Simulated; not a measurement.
# SCF settings study, MgO

System: MgO, a measured crystal structure (space group Fm-3m); the cell holds 2 atoms. Source: COD entry 9006774; it may be a high-temperature, high-pressure or metastable form.

```yaml
crystal:
  lattice:
    - [0.00000, 2.16200, 2.16200]
    - [2.16200, 0.00000, 2.16200]
    - [2.16200, 2.16200, 0.00000]
  atoms:
    - { symbol: Mg, position: [0.00000, 0.00000, 0.00000] }
    - { symbol: O, position: [0.50000, 0.50000, 0.50000] }
```

Numbers behind element symbols give the atom's place in this list.

All numbers below come from a development build ahead of 0.2.0, DFT, PBE, PAW, plane waves, scalar-relativistic.

| Item | Value |
| --- | --- |
| Plane-wave cutoff | 420 eV |
| k-point mesh | 7×7×7 (Γ-centred) |
| Occupations | Fermi–Dirac smearing, 0.02 eV |
| Valence electrons | 16 |
| Spin | off |

The starting density is a sum of atomic densities corrected by a trained network, so it is already close to self-consistency.

Gaps of semilocal functionals run low against measured ones.

Launched as:
```sh
dft run input.yaml --threads 2 --pin off --max-ram 5120MiB --backend cpu --events-out ev --progress --plain --runs-dir out
```

Machine: 2 threads of Intel(R) Xeon(R) Processor @ 2.50GHz (Skylake/Cascade Lake), with other jobs on the host.

Each row changes the named settings. The search for lower states is off throughout, and rows that name a mixer don't switch to direct minimisation unless they say so. “A, then B” is a new run with the settings A changed by B. Counts include iterations that the program adds to test a close or to solve more bands, and some failed runs stop two short of their limit.

```csv
settings,iteration limit,outcome,wall time (s),result against the default run
default SCF settings,default,converged in 6 iterations,3.3,reference
"linear mixing, β 0.7, no preconditioner",100,not converged after 100 iterations,16,cycles
"linear mixing, β 0.7, no preconditioner, then Kerker preconditioner added",100,converged in 5 iterations,2.2,the same free energy
"linear mixing, β 0.7, no preconditioner, then mixing history raised to 8",100,converged in 5 iterations,2.9,the same free energy
"linear mixing, β 0.7, no preconditioner, then β lowered to 0.175",100,converged in 11 iterations,3.5,the same free energy
"linear mixing, β 0.7, no preconditioner, then a switch to direct minimisation allowed after 20 iterations, with a limit of 100",100,converged in 24 iterations,8,the same free energy
"Methfessel–Paxton smearing, width 0.3 eV",100,converged in 5 iterations,2.9,"free energy unchanged, zero-width estimate unchanged"
negative smearing width,default,input refused,0.13,invalid value for `scf.occupations.width`: must be finite and ≥ 0; got -0.1 eV
fixed occupations,100,converged in 6 iterations,3.7,"free energy unchanged, zero-width estimate unchanged"
"Broyden, β 0.3, history 3, no preconditioner",100,converged in 5 iterations,3,the same free energy
"linear mixing, β 0.9, no preconditioner",100,not converged after 100 iterations,23,cycles
"linear mixing, β 0.9, no preconditioner, then mixing history raised to 8",100,converged in 5 iterations,3,the same free energy
"linear mixing, β 0.9, no preconditioner, then β lowered to 0.225",100,converged in 9 iterations,3.2,the same free energy
"linear mixing, β 0.9, no preconditioner, then a switch to direct minimisation allowed after 20 iterations, with a limit of 100",100,converged in 25 iterations,9.8,the same free energy
"linear mixing, β 0.9, no preconditioner, then Kerker preconditioner added",100,converged in 12 iterations,3.3,the same free energy
"Broyden, β 0.5, preconditioner Resta",100,converged in 5 iterations,2.9,the same free energy
direct minimisation,150,converged in 4 iterations,3.5,the same free energy
cutoff 180 eV,100,converged in 6 iterations,2.5,"free energy shifted by +6947 meV/atom, so these numbers say nothing of the material, pressure -15.7 GPa against -6.6"
```

With the default settings (MSR1 mixing, preconditioner none) the run converges, with a gap of 4.02 eV on the k-mesh. At the default threshold and band count the same state takes 4 iterations at best (“direct minimisation”) and 25 at worst (“linear mixing, β 0.9, no preconditioner, then a switch to direct minimisation allowed after 20 iterations, with a limit of 100”). 3 of 18 runs gave no result.
